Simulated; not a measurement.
# CsPbBr3 (Pm-3m)

All numbers below come from an electronic-structure code, DFT PBEsol, scalar-relativistic, plane waves, PAW.

Cutoff 420 eV; k points 6×6×6 on the computed 5-atom cell (Γ-centred); Gaussian smearing, width 0.02 eV; no spin polarisation.

The structure is relaxed at this level of theory with its symmetry kept. Whether it is the stable form of this composition wasn't checked.

```
CELL_PARAMETERS angstrom
5.87000 0.00000 0.00000
0.00000 5.87000 0.00000
0.00000 0.00000 5.87000
ATOMIC_POSITIONS crystal
Cs 0.00000 0.00000 0.00000
Pb 0.50000 0.50000 0.50000
Br 0.00000 0.50000 0.50000
Br 0.50000 0.00000 0.50000
Br 0.50000 0.50000 0.00000
```

Task: Formation energy from the elements' standard states (Br, Hg as crystals; uncorrected)?

Result: -1.264 eV/atom.

Task: Kohn–Sham band gap?

Result: 1.43 eV, direct at R.

Task: Löwdin character of the top 1 eV of the valence band?

Result: Br 4p 66 %, Pb 6s 24 %, Pb 6p 8 %.

Task: Löwdin character of the lowest 1 eV of the conduction band?

Result: Pb 6p 76 %, Br 4p 9 %, Br 4s 9 %, unprojected 5 %.

Task: Electron masses at the edge by Cartesian direction of the standard setting (m_e; degenerate bands sorted by energy; no spin-orbit coupling)?

Result: x: 0.74, 0.74, 0.077; y: 0.74, 0.74, 0.077; z: 0.74, 0.74, 0.077.

Task: Hole masses at the edge by Cartesian direction of the standard setting (m_e; degenerate bands sorted by energy; no spin-orbit coupling)?

Result: x: 0.13; y: 0.13; z: 0.13.

Task: Bulk modulus?

Result: 21.5 GPa.

Task: Its pressure derivative?

Result: 4.8.

Task: Electronic dielectric constant xx, yy, zz of the standard setting (independent particles)?

Result: 5.3, 5.3, 5.3.

Task: Bader charges (e)?

Result: Cs (1 in the cell) 0.88, Pb (1 in the cell) 1.08, Br (3 in the cell) -0.65.

Spin-orbit coupling is left out, which matters for the bands of heavy elements.

Symmetry holds off the tilts and polar distortions that many cubic perovskites undergo.

Timing: 15 of the runs behind this took 1.5 to 43 s of wall time each (median 4.5 s), on 2 to 4 threads of various Arm Neoverse and Intel Xeon processors (where recorded). Among them: PBEsol single point (8 runs), 2.8 to 40 s each on 2 threads; PBEsol cell relaxation, 4.5 s on 2 threads. Launch command of the longest: `dft run input.yaml --threads 2 --pin off --max-ram 5120MiB --backend cpu --events-out ev --progress --plain --runs-dir out`. This isn't a like-for-like benchmark. Some hosts were shared, and the program was a development build.
